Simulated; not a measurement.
Calculated ¹⁷O NMR of the central transition for SnO₂

Cell: a Materials Project structure (computed, not necessarily an observed phase).

```cif
data_SnO2
_symmetry_space_group_name_H-M 'Pnma'
_symmetry_Int_Tables_number 62
_cell_length_a 9.3347
_cell_length_b 3.2246
_cell_length_c 11.3536
_cell_angle_alpha 90.000
_cell_angle_beta 90.000
_cell_angle_gamma 90.000
loop_
_atom_site_label
_atom_site_type_symbol
_atom_site_symmetry_multiplicity
_atom_site_Wyckoff_symbol
_atom_site_fract_x
_atom_site_fract_y
_atom_site_fract_z
Sn1 Sn 4 c 0.4126 0.7500 0.6027
Sn5 Sn 4 c 0.5524 0.2500 0.8830
O9 O 4 c 0.9210 0.7500 0.5712
O13 O 4 c 0.0336 0.7500 0.2139
O17 O 4 c 0.6157 0.7500 0.5131
O21 O 4 c 0.8046 0.2500 0.3522
```

One atom of each set is listed.

Computed with an electronic-structure code: DFT, PBE, plane waves and PAW (field gradients read without the response of the frozen cores, which leaves them typically 4 to 6 % off), scalar-relativistic, 420 eV cutoff, Γ-centred 3×6×2 k-points, Fermi–Dirac smearing 0.02 eV.

¹⁷O has I = 5/2 and Q = -25.58 mb (Pyykkö 2018); at 23.5 T its Larmor frequency is ν₀ = 135.7 MHz. Only the quadrupole interaction is simulated: positions count from each site's isotropic chemical shift, and J coupling is left out, as are shift anisotropy and dipolar coupling, which fast spinning averages.

(1) Simulate the second-order pattern (fast magic-angle spinning, Gaussian broadening 0.2 kHz) of site O13 (3 Sn at 2.08–2.11 Å).

Answers

(1) The calculation gives C_Q = 7.34 MHz and η = 0.09, so ν_Q = 1.10 MHz and the centre of gravity lies at -17.6 ppm (-2.39 kHz).

| offset (kHz) | height |
| --- | --- |
| -6.229 | 0 |
| -6.079 | 0 |
| -5.928 | 4 |
| -5.777 | 6 |
| -5.627 | 6 |
| -5.476 | 6 |
| -5.326 | 6 |
| -5.175 | 6 |
| -5.025 | 6 |
| -4.874 | 7 |
| -4.724 | 7 |
| -4.573 | 7 |
| -4.423 | 7 |
| -4.272 | 7 |
| -4.122 | 8 |
| -3.971 | 15 |
| -3.820 | 47 |
| -3.670 | 78 |
| -3.519 | 80 |
| -3.369 | 61 |
| -3.218 | 52 |
| -3.068 | 47 |
| -2.917 | 45 |
| -2.767 | 43 |
| -2.616 | 42 |
| -2.466 | 42 |
| -2.315 | 42 |
| -2.165 | 43 |
| -2.014 | 44 |
| -1.863 | 46 |
| -1.713 | 48 |
| -1.562 | 52 |
| -1.412 | 58 |
| -1.261 | 69 |
| -1.111 | 92 |
| -0.960 | 100 |
| -0.810 | 71 |
| -0.659 | 25 |
| -0.509 | 2 |
| -0.358 | 0 |

At O13 V_zz stands upright on the plane through its three neighbours (within 4°).

Without spin–orbit coupling (the program notes it for Sn) the gradients can shift by some per cent, and by up to a factor of two, as the program warns.

Hardware: 1 thread of Intel Xeon Platinum 8488C (Sapphire Rapids) (x86_64; 16 cores open to the job, memory cap 3.0 GiB, no GPU), a shared host with a load of 0.2 a core. Wall time 41 s, CPU time 41 s, peak memory 0.89 GiB.
